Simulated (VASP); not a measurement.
Runs of VASP 6.6.1 on LuSe. It takes space group Fm-3m (No. 225, cubic). Conventional cell: a = 5.595 Å, b = 5.595 Å, c = 5.595 Å, α = 90.00°, β = 90.00°, γ = 90.00°. Around Lu (site symmetry m-3m) lie 6 Se at 2.80 Å. Around Se (site symmetry m-3m) lie 6 Lu at 2.80 Å. The cell comes from a database or a generator and needn't be the stable form of this composition.

```tsv
task	cell	gap on the mesh (eV)	pressure (GPa)
single point	volume scaled by 1.02	none	(a)
electric field gradients	as given	none	2.5
single point	as given	none	2.5
electric field gradients	volume scaled by 0.98, PAW files	none	4.4
```

Alike in all rows: level PBE; potentials or basis VASP PAW PBE potentials, release 64 (Lu, Se); no spin polarisation; k mesh 10 × 10 × 10; cutoff (eV) 520; smearing fermi-dirac 0.05 eV.

Estimate the missing entries.

(a) 0.7.

A k mesh can miss the band edges, and the runs leave out spin-orbit coupling on Lu, Se.

A gap of «none» marks a metal or a gap under the smearing width.

Cost: 4 timed runs behind this (inputs of 2 atoms) took 31 s to 2 min of wall time each, on one MPI rank of Intel Xeon Platinum 8488C (Sapphire Rapids). Launch command: `mpirun -np 1 vasp_std > vasp.out`. The hosts were shared, so the times are rough.
